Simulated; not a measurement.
**What is wrong with this input? (TiO2)**

Intended: TiO2, PBE, plane waves and PAW. The input:

```yaml
crystal:
  lattice:
    - [2.706034, -2.706655, 0.0]
    - [2.706034, 2.706655, 0.0]
    - [-2.633531, 0.0, 4.796637]
  atoms:
    - { symbol: Ti, position: [0.13411, 0.86589, 0.25] }
    - { symbol: Ti, position: [0.86589, 0.13411, 0.75] }
    - { symbol: O, position: [0.331221, 0.088755, 0.667149] }
    - { symbol: O, position: [0.668779, 0.911245, 0.332851] }
    - { symbol: O, position: [0.911245, 0.668779, 0.832851] }
    - { symbol: O, position: [0.088755, 0.331221, 0.167149] }
basis:
  ecutwfc: 420
kpoints:
  mp_grid: { grid: [8, 8, 6] }
hamiltonian:
  xc: pbe
scf:
  occupations: { method: gaussian, width: 0.02 }
output:
  forces: true
  stress: true
  eigenvalues: true
magnetization:
  spin_orbit: true
```

Command:

```bash
dft run input.yaml --threads 1 --pin off --max-ram 2560MiB --backend cpu --events-out ev --progress --plain --runs-dir out
```

The program printed:

```text
Error: inconsistent input (magnetization.spin_orbit, magnetization.noncollinear): true requires noncollinear: true — spin–orbit coupling acts on 2-spinor wavefunctions; set both flags
```

**Question.** Which fault does the input hold?
A. An atom left out of the cell, with fixed occupations
B. Lattice vectors converted from bohr twice
C. A Hubbard U on a species that isn't in the cell
D. Spin-orbit coupling without non-collinear spin
E. A cutoff meant in rydberg typed as eV

**Answer.** D. The coupling acts on two-component spinors. The cure is the spin-orbit key removed, as no coupling was intended (to keep it, non-collinear spin must be switched on).

Mended input, as a difference:

```diff
-magnetization:
-  spin_orbit: true
```

With the mended input the run converges and gives a largest force of 0.128 eV/Å, a pressure of -1.66 GPa.

The mended run took 37 s on 1 thread of Intel(R) Xeon(R) Processor @ 2.50GHz (Skylake/Cascade Lake), with other jobs on the host, peak memory 0.47 GiB.